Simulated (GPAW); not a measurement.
TaSe2:

```xyz
6
Lattice="3.4300 0.0000 0.0000 -1.7150 2.9705 0.0000 0.0000 0.0000 12.7100" Properties=species:S:1:pos:R:3 pbc="T T T"
Ta    0.0000    0.0000    9.5325
Ta    0.0000    0.0000    3.1775
Se    1.7150    0.9902   11.2102
Se    0.0000    1.9803    1.4998
Se    0.0000    1.9803    4.8552
Se    1.7150    0.9902    7.8548
```

```yaml
Program: GPAW 26.7.0
Task: relaxation of cell and atoms
Functional: revPBE
Dispersion: D3
Potentials_or_basis: the program's PAW data sets (release 1.2.1) made for this functional
Cutoff: 600 eV
Basis: pw
k_mesh: 6 × 6 × 2
Occupations: fermi-dirac, width 0.05 eV
Spin: no spin polarisation
```

At the start: pressure 1.9 GPa; volume 21.58 Å³/atom.

**Question.** How do energy, volume and symmetry change on relaxing?

**Answer.** Over 21 steps the energy falls by 2.6 meV/atom and the volume is 21.94 Å³/atom (+1.7 %); space group P6_3/mmc (No. 194, to 0.05 Å).

Step by step:
```
step  energy change (eV)  largest force (eV/Å)  pressure (GPa)  volume (Å³)
   1              0.0000                0.1538            1.87       129.50
   2             -0.0028                0.1130            1.62       129.66
   3             -0.0066                0.0418            1.17       129.97
   4             -0.0096                0.0407            0.62       130.38
   5             -0.0111                0.1072            0.11       130.83
   6             -0.0121                0.1367           -0.24       131.26
   7             -0.0136                0.1236           -0.40       131.61
   8             -0.0150                0.0729           -0.36       131.88
   9             -0.0152                0.0124           -0.17       132.07
  10             -0.0152                0.0125           -0.17       132.07
  11             -0.0152                0.0115           -0.17       132.06
  12             -0.0152                0.0107           -0.17       132.04
  13             -0.0153                0.0098           -0.16       132.02
  14             -0.0153                0.0088           -0.15       132.00
  15             -0.0154                0.0078           -0.14       131.97
  16             -0.0154                0.0067           -0.13       131.94
  17             -0.0155                0.0056           -0.12       131.90
  18             -0.0156                0.0046           -0.10       131.85
  19             -0.0156                0.0035           -0.08       131.79
  20             -0.0157                0.0029           -0.05       131.73
  21             -0.0158                0.0025           -0.01       131.65
```

Final structure:
```xyz
6
Lattice="3.4609 0.0000 0.0000 -1.7305 2.9973 0.0000 0.0000 0.0000 12.6907" Properties=species:S:1:pos:R:3 pbc="T T T"
Ta    0.0000    0.0000    9.5180
Ta    0.0000    0.0000    3.1727
Se    1.7305    0.9991   11.1949
Se    0.0000    1.9982    1.4958
Se    0.0000    1.9982    4.8496
Se    1.7305    0.9991    7.8411
```

Caveat: the k mesh is coarse; the real-space grid changes only in steps as the cell moves.

The revPBE+D3 cell relaxation behind this (6 atoms in its input) took 11 min of wall time on one thread of Arm Neoverse V2. The host was shared with other jobs.
